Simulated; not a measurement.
A crystal relaxed with r2SCAN has space group Imma (No. 74) and a = 6.046 Å, b = 8.536 Å, c = 6.118 Å.

```csv
atom,site,x,y,z
Xx,4e,0.5000,0.7500,0.4953
Pb,4b,0.0000,0.0000,0.5000
O,8g,0.2500,0.9639,0.2500
O,4e,0.0000,0.2500,0.4352
```

With r2SCAN the gap is 0.29 eV and direct, at Γ. The HSE06 gap is direct at Γ: 0.50 eV. Meshes: r2SCAN 6×6×6, HSE06 4×4×4.

Task: Which element is Xx?
A. Mg
B. Ba
C. Sr
D. Be

Result: B. Xx is Ba: BaPbO3 (started from an entry of an open crystallographic database). Ba has 7 O at 2.69–3.05 Å; Pb has 6 O at 2.17 Å; O has 2 Pb at 2.17 Å and 2 Ba at 2.81 Å; O has 2 Pb at 2.17 Å and 3 Ba at 2.69–3.05 Å.

Calculated for a static, non-magnetic cell.

Spin-orbit coupling is left out; in compounds of Pb, Bi, Tl or Hg it can lower a gap by up to about 1 eV, split its edges or invert the bands.

The meshes of the hybrids are coarse, so their gaps aren't converged to the digits shown.

Cost: 7 timed runs behind this (inputs of 10 atoms) took 6.8 s to 2.9 min of wall time each (median 44 s), on 4 threads of Arm Neoverse V2. Of these: r2SCAN single point, 14 s; HSE06 single point, 2.9 min. Each time covers all that its run computed. The hosts were shared, and the program was a development build.
